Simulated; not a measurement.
SrAsPt:

```xyz
6
Lattice="4.2575 0.0000 0.0000 -2.1288 3.6871 0.0000 0.0000 0.0000 9.0635" Properties=species:S:1:pos:R:3 pbc="T T T"
Pt    2.1288    1.2290    6.7976
Pt    0.0000    2.4581    2.2659
Sr    0.0000    0.0000    0.0000
Sr    0.0000    0.0000    4.5317
As    2.1288    1.2290    2.2659
As    0.0000    2.4581    6.7976
```

The cell is a database's computed one.

```yaml
Program: an electronic-structure code
Task: relaxation of cell and atoms
Functional: PBEsol
Potentials_or_basis: built-in PAW
Cutoff: "420 eV (not typed: the program's choice for these potentials)"
k_mesh: 7 × 7 × 3
Occupations: fermi-dirac, width 0.05 eV
Spin: no spin polarisation
```

At the start: volume 23.71 Å³/atom.

**Question.** Where does the relaxation end?

**Answer.** It ends after 4 steps and the volume is 23.13 Å³/atom (-2.5 %); space group P6_3/mmc (No. 194, to 0.05 Å).

Step by step:
```tsv
step	energy change (eV)	largest force (eV/Å)	volume (Å³)
1	0.0000	0.0000	142.28
2	-0.0185	0.0000	137.57
3	-0.0207	0.0000	138.77
4	-0.0202	0.0000	138.77
```

Final structure:
```yaml
crystal:
  lattice:
    - [4.23376, 0.00000, 0.00000]
    - [-2.11688, 3.66655, 0.00000]
    - [0.00000, 0.00000, 8.93945]
  atoms:
    - { symbol: Pt, position: [0.66667, 0.33333, 0.75000] }
    - { symbol: Pt, position: [0.33333, 0.66667, 0.25000] }
    - { symbol: Sr, position: [0.00000, 0.00000, 0.00000] }
    - { symbol: Sr, position: [0.00000, 0.00000, 0.50000] }
    - { symbol: As, position: [0.66667, 0.33333, 0.25000] }
    - { symbol: As, position: [0.33333, 0.66667, 0.75000] }
```

Caveat: the plane-wave basis is chosen anew once the cell has moved, so the energies of steps on either side of that aren't comparable; the PAW data sets come from PBE, with cores solved anew for the run's functional, which leaves a small shift of forces and pressure.

A run of the PBEsol cell relaxation behind this (6 atoms in its input) took 18 s on one thread of Intel Xeon at 2.3 GHz, with a peak memory of 0.5 GiB. Command: `dft run input.yaml --threads 1 --pin off --max-ram 3584MiB --backend cpu --events-out ev --progress --plain --runs-dir out`. The host was shared with other jobs. The program was a development build.
